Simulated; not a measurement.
**TiTeS (P3m1)**

All numbers below come from an electronic-structure code, DFT r2SCAN, scalar-relativistic, plane waves, PAW.

Plane waves to 500 eV, a k mesh through Γ of 15×15×8 on the computed 3-atom cell and Gaussian smearing (0.10 eV); no spin polarisation.

The structure is relaxed at this level of theory with its symmetry kept. Whether it is the stable form of this composition wasn't checked.

```
Ti Te S
1.0
     3.60784    0.00000    0.00000
    -1.80392    3.12448    0.00000
     0.00000    0.00000    6.55156
Ti Te S
1 1 1
Direct
  0.33333 0.66667 0.03356
  0.00000 0.00000 0.74864
  0.66667 0.33333 0.21781
```

```
Space group                                                       : P3m1 (No. 156)
Volume per atom                                                   : 24.62 Å³
Formation energy from the elements' standard states (uncorrected) : -1.185 eV/atom
Generalised Kohn–Sham band gap                                    : none (metal)
Density of states at the Fermi level                              : 0.64 states/eV per cell
Löwdin character within 0.5 eV of the Fermi level                 : Ti 3d 79 %, S 3p 9 %, Te 5p 8 %
Bader charges (e)                                                 : Ti (1 in the cell) 1.65, Te (1 in the cell) -0.61, S (1 in the cell) -1.04
```

Spin-orbit coupling is left out, which matters for the bands of heavy elements. The cell holds layers, and where no dispersion correction was added their binding is poorly described.

A ferromagnetic start lost its moments in a first run, so spin was left out; other magnetic orders weren't tried.

Time and hardware: 4 timed runs behind this (inputs of 2 to 32 atoms) took 15 to 94 s of wall time each, on 1 to 10 threads of Intel Xeon Platinum 8259CL (Skylake/Cascade Lake), where recorded. Some hosts were shared, and the program was a development build.
